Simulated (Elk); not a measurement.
# PrIn: density and ELF between two neighbours

```
Pr In
1.0
     3.89873    0.00000    0.00000
     0.00000    3.89873    0.00000
     0.00000    0.00000    3.89873
Pr In
1 1
Direct
  0.50000 0.50000 0.50000
  0.00000 0.00000 0.00000
```

Atoms are numbered in the order listed.

The conventional cell has a = 3.899 Å, b = 3.899 Å, c = 3.899 Å, α = 90.00°, β = 90.00°, γ = 90.00°. Around Pr (atom 1) lie 8 In at 3.38 Å. Around In (atom 2) lie 8 Pr at 3.38 Å.

Structure from Materials Project entry mp-20023 (possibly hypothetical), not relaxed further.

Where the f shell is localised, expect the real compound to differ from this run without U.

Runs of this kind can end on a higher state of the open shell or of the magnetic order, so this needn't be the ground state of the method.

No spin–orbit coupling, which matters for the heavy atoms here.

Theory: Elk 11.2.3 with local patches, DFT, PBE, all-electron APW+lo, Dirac cores, scalar-relativistic bands.

Settings: a Γ-centred 8×8×8 k mesh, Fermi–Dirac smearing of 0.0272 eV, R·Kmax = 8 on the mean sphere radius, lmax = 10, spin-polarised from start moments Pr1 up, ending with a cell moment of 2.73 μB; no run of a second program bears this one out, and levels, gaps and moments can depend on Elk's basis and start.

The line runs from the nucleus of In2 to its nearest neighbour, Pr1 or a periodic image of it, 3.376 Å away.

Sphere radii: Pr 2.80, In 2.60 bohr.

The ELF can kink where the line crosses a sphere's surface.

Rows next to the minimum are withheld:

```json
{"x (Å)": "0.114", "density (e/Å³)": "682", "ELF": "0.47", "spin density (μB/Å³)": "0.00553"}
{"x (Å)": "0.229", "density (e/Å³)": "95.4", "ELF": "0.48", "spin density (μB/Å³)": "-0.00019"}
{"x (Å)": "0.343", "density (e/Å³)": "25.2", "ELF": "0.36", "spin density (μB/Å³)": "0.000824"}
{"x (Å)": "0.458", "density (e/Å³)": "15.5", "ELF": "0.76", "spin density (μB/Å³)": "0.000839"}
{"x (Å)": "0.572", "density (e/Å³)": "7.58", "ELF": "0.71", "spin density (μB/Å³)": "-0.000289"}
{"x (Å)": "0.687", "density (e/Å³)": "3.4", "ELF": "0.55", "spin density (μB/Å³)": "-0.000619"}
{"x (Å)": "0.801", "density (e/Å³)": "1.59", "ELF": "0.37", "spin density (μB/Å³)": "-1.86e-05"}
{"x (Å)": "0.916", "density (e/Å³)": "0.819", "ELF": "0.27", "spin density (μB/Å³)": "0.00105"}
{"x (Å)": "1.030", "density (e/Å³)": "0.479", "ELF": "0.23", "spin density (μB/Å³)": "0.00223"}
{"x (Å)": "1.145", "density (e/Å³)": "0.316", "ELF": "0.24", "spin density (μB/Å³)": "0.00337"}
{"x (Å)": "1.259", "density (e/Å³)": "0.23", "ELF": "0.28", "spin density (μB/Å³)": "0.00444"}
{"x (Å)": "2.175", "density (e/Å³)": "0.37", "ELF": "0.45", "spin density (μB/Å³)": "0.0514"}
{"x (Å)": "2.289", "density (e/Å³)": "0.605", "ELF": "0.66", "spin density (μB/Å³)": "0.086"}
{"x (Å)": "2.404", "density (e/Å³)": "1.01", "ELF": "0.78", "spin density (μB/Å³)": "0.151"}
{"x (Å)": "2.518", "density (e/Å³)": "1.66", "ELF": "0.79", "spin density (μB/Å³)": "0.273"}
{"x (Å)": "2.632", "density (e/Å³)": "2.66", "ELF": "0.68", "spin density (μB/Å³)": "0.512"}
{"x (Å)": "2.747", "density (e/Å³)": "4.48", "ELF": "0.46", "spin density (μB/Å³)": "0.991"}
{"x (Å)": "2.861", "density (e/Å³)": "9.73", "ELF": "0.47", "spin density (μB/Å³)": "1.98"}
{"x (Å)": "2.976", "density (e/Å³)": "29.3", "ELF": "0.76", "spin density (μB/Å³)": "3.97"}
{"x (Å)": "3.090", "density (e/Å³)": "73.6", "ELF": "0.72", "spin density (μB/Å³)": "7.14"}
{"x (Å)": "3.205", "density (e/Å³)": "252", "ELF": "0.46", "spin density (μB/Å³)": "7.9"}
```

(1) Where is the density lowest on the line, and how low?

## Answers

(1) 0.13 e/Å³, about 1.72 Å from In2, where the ELF is 0.16.

The Elk run behind this (2 atoms in its input) took 3.1 min of wall time on one thread (processor not recorded).
